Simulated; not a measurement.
**NaCN (Imm2), a film clamped to a substrate**

Computed with DFT PBE, scalar-relativistic, plane waves, PAW. Settings: plane waves to 420 eV, k-mesh 8×8×8 (Γ-centred), Gaussian smearing 0.05 eV. No spin polarisation. Energies are free energies at this smearing, counted from the undisturbed cell; pressure is positive in compression.

Reference structure (as given, not relaxed at this level; it stands at 0.0 GPa, and it needn't be the usual structure):

```xyz
3
Lattice="-1.8428 2.8052 2.4149 1.8428 -2.8052 2.4149 1.8428 2.8052 -2.4149" Properties=species:S:1:pos:R:3 pbc="T T T"
Na    0.0000    0.0000    0.0551
C     0.0000    2.8052    0.5609
N     1.8428    0.0000    1.7988
```

The cell (3 atoms, V0 = 49.93 Å³) is strained by p along both x and y and by q along z, fractional coordinates fixed. τp = (1/V0) ∂E/∂p = (σxx + σyy)(1 + p)(1 + q) and τq = (1/V0) ∂E/∂q = σzz(1 + p)², with tension positive.

| p | q | ΔE (meV/atom) | τp (GPa) | τq (GPa) |
| --- | --- | --- | --- | --- |
| 0.000 | 0.000 | 0.00 | 0.01 | 0.09 |
| -0.040 | 0.000 | 8.21 | -4.18 | -0.80 |
| 0.040 | 0.000 | 6.67 | 3.04 | 0.72 |
| 0.000 | -0.040 | 45.85 | -0.82 | -23.30 |
| 0.000 | 0.040 | 38.12 | 0.69 | 17.36 |

Problem. Get the second derivatives of the energy density.

Solution. Central differences give A = ∂τp/∂p = 90 GPa (C11 + C22 + 2 C12), C = ∂τq/∂q = 508 GPa (C33) and the cross term B = ∂τq/∂p = 18.9 GPa (C13 + C23); ∂τp/∂q = 18.8 GPa must equal B, and any difference shows higher-order terms. Steps this large leave an error of some per cent of A or C in all of these, which can swamp a small B. The ions are clamped.

Problem. A film of this crystal grows with z along the normal on a substrate that imposes p. How does its thickness respond, and what does the misfit cost?

Solution. Count p and q from the stress-free cell. A free surface needs τq = 0, so q = −(B/C) p = -0.04 p. The energy density left is (A − B²/C) p²/2 = M p², with the biaxial modulus M = 45 GPa; a misfit of 1 % costs 0.47 meV/atom, against 0.47 meV/atom if the thickness were held.

At p = 0.080 the energies along q are 217.7 (q = -0.080), 65.1 (q = -0.040), 24.1 (q = 0.000), 66.2 (q = 0.040), 168.9 (q = 0.080) meV/atom.

Problem. Does the linear rule hold at this misfit?

Solution. A parabola through the lowest point and its neighbours has its minimum at q = 0.000, 24.1 meV/atom. With the stress left in the starting cell, τp0 and τq0, linear elasticity gives q = −(τq0 + Bp)/C = -0.003 and E = V0(τp0 p + τq0 q + Ap²/2 + Bpq + Cq²/2)/N = 29.8 meV/atom. The energies differ by more than a tenth, so the quadratic law fails here: the gap holds the anharmonic part, with some error from the wide steps. Cubic terms also shift the vertex of so wide a parabola.

Forces appear on the atoms along this scan, and letting them relax would lower the energy and soften the response.

Time and hardware: 25 of the runs behind this (PBE single point; inputs of 3 atoms) needed 1.2 to 1.7 s of wall time each (median 1.4 s), on one thread (processor not recorded). The program was a development build.
